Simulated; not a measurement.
Input and command of a plane-wave DFT calculation:

```yaml
crystal:
  lattice:
    - [3.3668922285, 0.0, 0.0]
    - [0.0, 3.3668922285, 0.0]
    - [0.0, 0.0, 3.3668922285]
  atoms:
    - { symbol: Sc, position: [0.5, 0.5, 0.5] }
    - { symbol: Ag, position: [0.0, 0.0, 0.0] }
basis:
  ecutwfc: 420
kpoints:
  mp_grid: { grid: [12, 12, 12] }
hamiltonian:
  xc: pbe
scf:
  occupations: { method: gaussian, width: 0.1 }
output:
  forces: true
  stress: true
  eigenvalues: true
```

```bash
dft run input.yaml --threads 1 --pin off --max-ram 2560MiB --backend cpu --events-out ev --progress --plain --runs-dir out
```

Processor: Arm Neoverse V1, 1 thread, on a host shared with other jobs.

How long does it run, and how much memory does it take?

About 2.8 s on 1 thread of Arm Neoverse V1 (shared host), peak memory 0.33 GiB. It solves 19 bands at 84 k points (the mesh reduced by the symmetry that the task leaves, which can be less than the crystal's) with about 739 plane waves, in 6 SCF iterations.
